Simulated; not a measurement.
Crystal: TiPd.

```
Pd Ti
1.0
     3.18000    0.00000    0.00000
     0.00000    3.18000    0.00000
     0.00000    0.00000    3.18000
Pd Ti
1 1
Cartesian
  0.0000 0.0000 0.0000
  1.5900 1.5900 1.5900
```

```yaml
Program: an electronic-structure code
Task: single point
Functional: PBEsol
Potentials_or_basis: all-electron LAPW, scalar-relativistic
Cutoff: 253 eV (chosen from the basis error)
Basis_error_allowed: 0.001 eV/atom
k_mesh: 8 × 8 × 8
Occupations: fermi-dirac, width 0.05 eV
Spin: no spin polarisation
```

On this cell: pressure -6.9 GPa; largest force zero by symmetry; band gap on the k mesh none (metal or under the smearing width).

The same run follows on a disturbed copy (atoms moved at random, drawn with an rms of 0.05 Å):

```
CELL_PARAMETERS angstrom
3.18000 0.00000 0.00000
0.00000 3.18000 0.00000
0.00000 0.00000 3.18000
ATOMIC_POSITIONS crystal
Pd 0.98753 0.00347 0.00229
Ti 0.51128 0.49984 0.50092
```

**Question.** What does the disturbed cell give?

**Answer.** The energy (extrapolated to zero smearing) moves by +4.0 meV/atom; pressure -6.6 GPa; largest force 0.210 eV/Å; band gap on the k mesh none (metal or under the smearing width).

Forces in eV/Å, atoms in the order of the input:
```
Pd   0.207 -0.032 -0.012
Ti  -0.207  0.032  0.012
```

Stress tensor (GPa, compression positive):
```
-6.72 -0.03 -0.01
-0.03 -6.58  0.00
-0.01  0.00 -6.58
```

Time and hardware: of two timed runs behind this (PBEsol single point; inputs of 2 atoms), the shorter needed 18 s of wall time and the longer 3.5 min, on one thread of Arm Neoverse N1. Launch command: `dft run input.yaml --threads 1 --pin off --max-ram 3072MiB --backend cpu --events-out ev --progress --plain --runs-dir out`. The hosts were shared with other jobs. The program was a development build.
